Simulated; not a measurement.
## Straining FeB$_{2}$

The calculation used DFT PBEsol, scalar-relativistic, plane waves, PAW. Run with 420 eV cutoff, 15×15×16 k-mesh, Gaussian smearing of 0.10 eV, collinear spin.

Starting point, cell and atoms relaxed:

```
Fe B
1.0
     3.02912    0.00000    0.00000
    -1.51456    2.62329    0.00000
     0.00000    0.00000    2.65365
Fe B
1 2
Direct
  0.00000 0.00000 0.00000
  0.33333 0.66667 0.50000
  0.66667 0.33333 0.50000
```

Deformation: all cell vectors scaled alike, the atoms relaxed, all within the symmetry that the strain leaves. Energies are extrapolated to zero smearing. Stress is positive in compression, on the Cartesian axes of the cell above.

| strain (%) | ΔE (meV/atom) | a (Å) | b (Å) | c (Å) | σxx (GPa) | σyy (GPa) | σzz (GPa) | moment (μB/cell) |
| --- | --- | --- | --- | --- | --- | --- | --- | --- |
| -3.0 | 62.2 | 2.938 | 2.938 | 2.574 | 37.96 | 37.96 | 29.46 | 0.55 |
| -2.0 | 26.7 | 2.969 | 2.969 | 2.601 | 23.72 | 23.72 | 18.30 | 0.57 |
| -1.0 | ? | 2.999 | 2.999 | 2.627 | ? | ? | ? | ? |
| +0.0 | 0.0 | 3.029 | 3.029 | 2.654 | 0.04 | 0.04 | -0.02 | 0.62 |
| +1.0 | 6.2 | 3.059 | 3.059 | 2.680 | -9.74 | -9.74 | -7.38 | 0.65 |
| +2.0 | ? | 3.090 | 3.090 | 2.707 | ? | ? | ? | ? |
| +3.0 | 51.9 | 3.120 | 3.120 | 2.733 | -25.81 | -25.81 | -19.01 | 0.75 |

(1) Fill in the row at -1.0 %.

(2) Fill in the row at +2.0 %.

## Answers

(1) ΔE 6.4 meV/atom; σxx 11.14 GPa; σyy 11.14 GPa; σzz 8.50 GPa; moment 0.59 μB/cell.

(2) ΔE 23.8 meV/atom; σxx -18.31 GPa; σyy -18.31 GPa; σzz -13.69 GPa; moment 0.70 μB/cell.

Time and hardware: 7 of the runs behind this (PBEsol single point; inputs of 3 atoms) needed 20 to 22 s of wall time each (median 20 s), on one thread (processor not recorded). Launch command: `dft run input.yaml --threads 1 --pin off --max-ram 1331MiB --backend cpu --events-out ev --progress --plain --runs-dir out`. The program was a development build.
